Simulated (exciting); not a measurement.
**ScCd: band structure with PBEsol+TS**

The system is ScCd.

```
CELL_PARAMETERS angstrom
3.46419 0.00000 0.00000
0.09303 3.51628 0.00000
0.03293 -0.06177 3.59962
ATOMIC_POSITIONS crystal
Cd 0.00000 0.00000 0.00000
Sc 0.50000 0.50000 0.50000
```

The cell comes from a database or a generator and needn't be the stable form of this composition.

The cell isn't the ideal one: cell strained at random at fixed volume.

- Program: exciting sodium
- Task: band structure
- Functional: PBEsol
- Dispersion: TS
- Potentials or basis: all-electron LAPW+lo, shipped species files, valence relativity iora*
- rgkmax: 8
- k mesh: 4 × 4 × 4
- Occupations: methfessel-paxton, width 0.05 eV
- Spin: no spin polarisation
- outputlevel: low
- gmaxvr (cutoff of density and potential): 14 1/bohr
- lmaxapw (and lmaxmat): 10
- lmaxvr: 8
- nempty: 14
- Valence relativity: iora*
- epsengy: 1e-05 Ha
- epspot: 1e-05 Ha
- maxscl: 60
- Muffin-tin radii: Cd 2.3, Sc 2.0 bohr

| Item | Value |
| --- | --- |
| Band gap on the k mesh | none (metal or under the smearing width) |
| Dispersion energy per atom | -0.568 eV |

Levels at the corners of the path, in eV from the Fermi level:
```
point  band 12  band 13  band 14  band 15  band 16  band 17
    X    -8.23    -3.95    -3.39     0.42     0.96     1.18
    Γ    -8.24    -7.21     0.34     0.38     2.61     2.65
    Y    -8.22    -4.28    -3.51     0.32     1.16     1.33
    L    -7.99    -3.01    -0.75    -0.59     0.42     2.04
    Γ    -8.24    -7.21     0.34     0.38     2.61     2.65
    Z    -8.00    -3.10    -0.83    -0.64     0.32     2.12
    N    -7.97    -1.39    -1.36    -1.27     1.29     3.21
    Γ    -8.24    -7.21     0.34     0.38     2.61     2.65
    M    -8.23    -4.08    -3.44     0.36     0.98     1.31
    R    -7.98    -2.87    -0.70    -0.43     0.54     1.97
    Γ    -8.24    -7.21     0.34     0.38     2.61     2.65
```

Wall time 3.1 min on 1 thread of Arm Neoverse V1, on a shared host, peak memory 0.14 GiB.

Caveat: the k mesh is coarse (spacing up to 0.45 Å⁻¹), so the values aren't converged; the dispersion energy is computed afterwards and isn't part of the total energy.
